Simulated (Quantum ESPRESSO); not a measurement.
The system is YTe.

```
CELL_PARAMETERS angstrom
0.00000 3.04000 3.04000
3.04000 0.00000 3.04000
3.04000 3.04000 0.00000
ATOMIC_POSITIONS crystal
Te 0.00000 0.00000 0.00000
Y 0.50000 0.50000 0.50000
```

* Program: Quantum ESPRESSO 7.5
* Task: single point
* Functional: PBE
* Potentials or basis: SSSP 1.3 efficiency PBE
* Cutoff: 748 eV
* Density cutoff: 5987 eV
* k mesh: 8 × 8 × 8
* Occupations: fermi-dirac, width 0.05 eV
* Spin: no spin polarisation

On this cell: pressure 2.9 GPa; largest force zero by symmetry; band gap on the k mesh none (metal or under the smearing width).

The same run follows on a disturbed copy (atoms moved at random, drawn with an rms of 0.05 Å):

```xyz
2
Lattice="0.0000 3.0400 3.0400 3.0400 0.0000 3.0400 3.0400 3.0400 0.0000" Properties=species:S:1:pos:R:3 pbc="T T T"
Te   -0.0598   -0.0058    0.0310
Y     3.0749    3.0449    3.0093
```

What changes?

The energy (extrapolated to zero smearing) moves by +20.2 meV/atom; pressure 3.3 GPa; largest force 0.711 eV/Å; band gap on the k mesh none (metal or under the smearing width).

Forces in eV/Å, atoms in the order of the input:
```
Te   0.597  0.064 -0.380
Y   -0.597 -0.064  0.380
```

Stress tensor (GPa, compression positive):
```
 3.75 -0.02  0.14
-0.02  2.85  0.02
 0.14  0.02  3.22
```

Cost: of two timed runs behind this (PBE single point; inputs of 2 atoms), the shorter took 26 s of wall time and the longer 2.6 min, on one thread of Arm Neoverse V2. Launch command of the longer: `OMP_NUM_THREADS=1 pw.x -in pw.in > pw.out`. The hosts were shared, so the times are rough.
